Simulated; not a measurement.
# Point defect: Tl on a Li site in LiBr

Method: DFT PBE, scalar-relativistic, plane waves, PAW. Run with 420 eV cutoff, 2×2×2 k-mesh, shifted by half a step, Gaussian smearing of 0.01 eV, collinear spin in charge +1 alone.

Host crystal, relaxed:

```yaml
crystal:
  lattice:
    - [0.00000, 2.75445, 2.75445]
    - [2.75445, 0.00000, 2.75445]
    - [2.75445, 2.75445, 0.00000]
  atoms:
    - { symbol: Li, position: [0.00000, 0.00000, 0.00000] }
    - { symbol: Br, position: [0.50000, 0.50000, 0.50000] }
```

Supercell of 32 atoms, rows in host cell vectors: -3 1 1; 1 1 -3; 1 -3 1. Atoms relax at the host's cell, keeping the symmetry that the supercell leaves at the site. The cell is small, so energies carry finite-size errors of tenths of an eV. The host's Kohn–Sham gap is 4.91 eV. Atoms are taken from and returned to the elements' standard states. Charged cells are corrected for image charges with the computed static dielectric tensor (mean 17.6) and aligned with the host's potential at far atoms (alignment terms reach 0.93 eV; the program doubts the alignment in some charges, where it is up to 0.93 eV). No band-filling term is added, and the Fermi level counts from the host's valence band top.

Spin-orbit coupling is left out, which matters for the bands and energies of heavy elements.

Defect: Tl on a Li site set at (0.000, 0.000, 0.000) of the host cell. Before relaxation its nearest neighbours are 6 Br at 2.75 Å.

```json
{"charge": "+2", "E_f at the valence band top (eV)": "0.75", "over the neutral state (eV)": "-1.77", "moment (μB)": "0.00", "largest move (Å)": "0.14", "atoms near the site": "6 Br at 2.77 Å"}
{"charge": "+1", "E_f at the valence band top (eV)": "1.60", "over the neutral state (eV)": "-0.92", "moment (μB)": "0.50", "largest move (Å)": "0.16", "atoms near the site": "6 Br at 2.91 Å"}
{"charge": "0", "E_f at the valence band top (eV)": "2.52", "over the neutral state (eV)": "0.00", "moment (μB)": "0.00", "largest move (Å)": "0.27", "atoms near the site": "6 Br at 3.03 Å"}
```

Among the charges computed the stable one is +2 at the valence band top, changing to +1 at 0.85 eV, changing to 0 at 0.92 eV. In charge +1 the cell has partly filled bands: a level of the defect may be part filled, the carrier may sit in the host's bands, or levels may cross between the k points, so transitions that involve it are doubtful. Fractional moments come from partly filled bands of the small cell.

Timing: 7 of the runs behind this took 3.3 to 49 s of wall time each (median 11 s), on 1 to 4 threads of Arm Neoverse V2 (where recorded). Of these: PBE single point, 4.2 s on 4 threads; PBE relaxation (3 runs), 18 to 49 s each on 4 threads. Launch command of the longest: `dft run input.yaml --threads 4 --pin off --max-ram 6144MiB --backend cpu --events-out ev --progress --plain --runs-dir out`. This isn't a like-for-like benchmark. Some machines were shared, and the program was a development build.
